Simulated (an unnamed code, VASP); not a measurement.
Two plane-wave programs on NiO2

```
Ni O
1.0
     2.45384   -1.41637    0.00000
     2.45384    1.41637    0.00000
    -1.61797    0.00000    4.55528
Ni O
1 2
Direct
  0.00000 0.00000 0.00000
  0.26200 0.26200 0.76900
  0.73800 0.73800 0.23100
```

Change from the starting cell: volume scaled by 1.02.

Alike in both runs: task single point; functional PBE; k mesh 11 × 11 × 6; occupations fermi-dirac, width 0.05 eV; collinear spin, ferromagnetic start.

|  | VASP | unnamed code |
| --- | --- | --- |
| version | VASP 6.6.1 | unnamed code |
| potentials or method | VASP PAW PBE potentials, release 64 (Ni, O) | unnamed-code PAW |
| plane-wave cutoff (eV) | 520 | 420 |
| valence electrons in the cell | 22 | 30 |

|  | VASP | unnamed code | unnamed code less VASP |
| --- | --- | --- | --- |
| gap on the k mesh at the Fermi level (eV) | 0.70 | 0.73 | +0.028 |
| least direct gap on the mesh (eV) | 0.84 | 0.87 | +0.027 |
| pressure (GPa) | -12.3 | -12.9 | -0.59 |
| largest component of the traceless stress (GPa) | 4.16 | 4.08 | -0.082 |
| rms of the force components (eV/Å) | 0.876 | 0.914 | +0.0372 |
| net moment per atom (μB) | 0.00 | 0.00 | 0.000 |

Atom by atom the forces differ by 0.037 eV/Å (rms over components). With one functional, cell and mesh, what is left measures potentials, basis and numerics. The two sets of potentials don't hold the same shells in valence.

Caveats: forces of over 1 eV/Å show positions far from the minimum, so gaps and moduli don't describe the material at rest; an odd mesh through Γ misses points on the zone boundary, where band edges often lie (VASP); odd divisions of the mesh miss points on the zone boundary, where band edges often lie, so the gap on the mesh can be too wide (unnamed code); the pressure holds a Pulay correction of +0.8 GPa for the finite cutoff (unnamed code); the starting moments weren't kept (unnamed code).

Time and hardware:

- unnamed code: 15 s of wall time on 2 threads of an Intel Xeon at 2.7 GHz, started by `dft run input.yaml --threads 2 --pin off --max-ram 5120MiB --backend cpu --events-out ev --progress --plain --runs-dir out`.

Each run was timed once on a shared host, so it is rough. A time includes anything else that the run computed. The unnamed code was a development build. These times show the scale of the cost.
